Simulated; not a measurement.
# MnPt3 (Pm-3m): equation of state

Aim: energy against volume of MnPt3 in PBEsol, for its equilibrium volume and stiffness.

Program: an electronic-structure code. These are calculated values, not measurements. Logs are shortened: lines on timing, memory, paths and dates and some standing lists are left out, and cuts for length are marked.

**1. The structure**

Symmetry: Pm-3m, No. 221, cubic system. Conventional cell: a = 3.900 Å, b = 3.900 Å, c = 3.900 Å, α = 90.00°, β = 90.00°, γ = 90.00°. Around Pt (site symmetry 4/mmm) lie 8 Pt at 2.76 Å and 4 Mn at 2.76 Å. Around Mn (site symmetry m-3m) lie 12 Pt at 2.76 Å.

**2. Equation of state, PBEsol, collinear spin, ferromagnetic start**

Potentials or basis: all-electron LAPW, scalar-relativistic.

This step only gathers the single runs of the series.

What came out:

* Equilibrium volume: 14.53 Å³/atom
* Bulk modulus: 253 GPa
* Pressure derivative of the bulk modulus: 5.2

Energy against volume, from the lowest point:
| volume (Å³/atom) | energy (meV/atom) |
| --- | --- |
| 13.940 | 20.56 |
| 14.237 | 4.87 |
| 14.533 | 0.00 |
| 14.830 | 4.67 |
| 15.126 | 17.75 |
| 15.423 | 38.22 |
| 15.720 | 65.18 |

The PBEsol equation of state behind this (4 atoms in its input) took 2.9 min on 4 threads of Arm Neoverse V2. The host was shared, and the program was a development build.
